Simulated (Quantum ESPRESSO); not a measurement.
EuMg2Sb2: equation of state with PBE

EuMg2Sb2:

```
Eu Sb Mg
1.0
     4.69500    0.00000    0.00000
    -2.34750    4.06599    0.00000
     0.00000    0.00000    7.72400
Eu Sb Mg
1 2 2
Direct
  0.00000 0.00000 0.00000
  0.33333 0.66667 0.25290
  0.66667 0.33333 0.74710
  0.66667 0.33333 0.36920
  0.33333 0.66667 0.63080
```

```yaml
Program: Quantum ESPRESSO 7.5
Task: equation of state
Functional: PBE
Potentials_or_basis: SSSP 1.3 efficiency PBE
Cutoff: 748 eV
Density_cutoff: 5987 eV
k_mesh: 7 × 7 × 4
Occupations: fermi-dirac, width 0.05 eV
Spin: collinear spin, ferromagnetic start
Starting_moments: "[7.0, 0.0, 0.0, 0.0, 0.0] μB"
Mixing_beta: 0.3
Most_SCF_iterations: 120
SCF_threshold: 1e-09 Ry
```

```
Equilibrium volume                        : 29.55 Å³/atom
Bulk modulus at fixed shape and positions : 41 GPa
Pressure derivative of the bulk modulus   : 4.2 (rough: it moves with the points fitted)
```

Energy against volume, from the lowest point:
```tsv
volume (Å³/atom)	energy (meV/atom)
27.721	16.22
28.310	7.18
28.900	1.89
29.490	0.00
30.080	1.16
```

All runs of the series together: 66 min on 2 threads of AMD EPYC 7R43 64-Core Processor (Zen 3), on a shared host.

Caveat: the cell was scaled at fixed shape and fractional positions, which overstates the stiffness of a crystal with free parameters, most of all of layers and chains; without U or exact exchange the f levels are misplaced, which can close gaps and shift moments and volumes. The state reached can hang on the start; a lower one may exist.
